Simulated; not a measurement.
Runs of the program on ZrH2. The structure is cubic, space group Fm-3m (No. 225). Conventional cell: a = 4.818 Å, b = 4.818 Å, c = 4.818 Å, α = 90.00°, β = 90.00°, γ = 90.00°. Around Zr (site symmetry m-3m) lie 8 H at 2.09 Å. H (site symmetry -43m) has 4 Zr at 2.09 Å as nearest neighbours. The cell is a database's computed one.

| task | level | potentials or basis | spin | U | k mesh | cutoff (eV) | smearing | driver | hubbard projectors | double counting | mesh quality | gap on the mesh (eV) | pressure (GPa) |
| --- | --- | --- | --- | --- | --- | --- | --- | --- | --- | --- | --- | --- | --- |
| electron localisation function | PBE+D3(BJ)+U | built-in PAW | off | Zr d U = 4 eV | 10 × 10 × 10 | 420 | methfessel-paxton 0.1 eV | chain | ortho-atomic | amf | not flagged | none | -4.8 |
| atomic charges | PBE0+D4 | JTH PAW | off | - | 6 × 6 × 6 | 990 | fermi-dirac 0.1 eV | chain | - | - | coarse | none | (a) |
| electron localisation function | PBE+D3(BJ)+U | built-in PAW | off | Zr d U = 4 eV | 10 × 10 × 10 | 420 | methfessel-paxton 0.1 eV | - | ortho-atomic | amf | not flagged | none | -4.8 |
| atomic charges | exchange-only PBE | built-in PAW | SOC, no magnetisation | - | 10 × 10 × 10 | 420 | gaussian 0.15 eV | chain | - | - | not flagged | none | 13.3 |
| electron localisation function | PBE+D3(BJ) | PseudoDojo stringent | SOC, no magnetisation | - | 10 × 10 × 10 | 980 | tetrahedron | chain | - | - | not flagged | none | -5.1 |

Alike in all rows: cell as given.

Question: Fill in the values left out.

Answer: (a) -6.3.

Caveats: some runs use coarse meshes; pairwise dispersion overbinds metals, which lowers pressure and volume (some runs); U without spin polarisation on a metal has little footing (some runs); the U is typed as a test and isn't derived for this compound (some runs); the thresholds are loose for stress (some runs); the potentials were made for another functional, which shifts forces and pressure (some runs); with tetrahedron occupations forces and stress needn't match the slope of the energy (some runs).

A k mesh can miss the band edges, and rows without SOC leave out spin-orbit coupling on Zr.

A gap of «none» marks a metal or a gap under the smearing width.

Timing: 5 timed runs behind this (inputs of 3 atoms) took 0.78 to 31 s of wall time each (median 5.8 s), on 2 threads of Arm Neoverse V2. The hosts were shared with other jobs. The program was a development build.
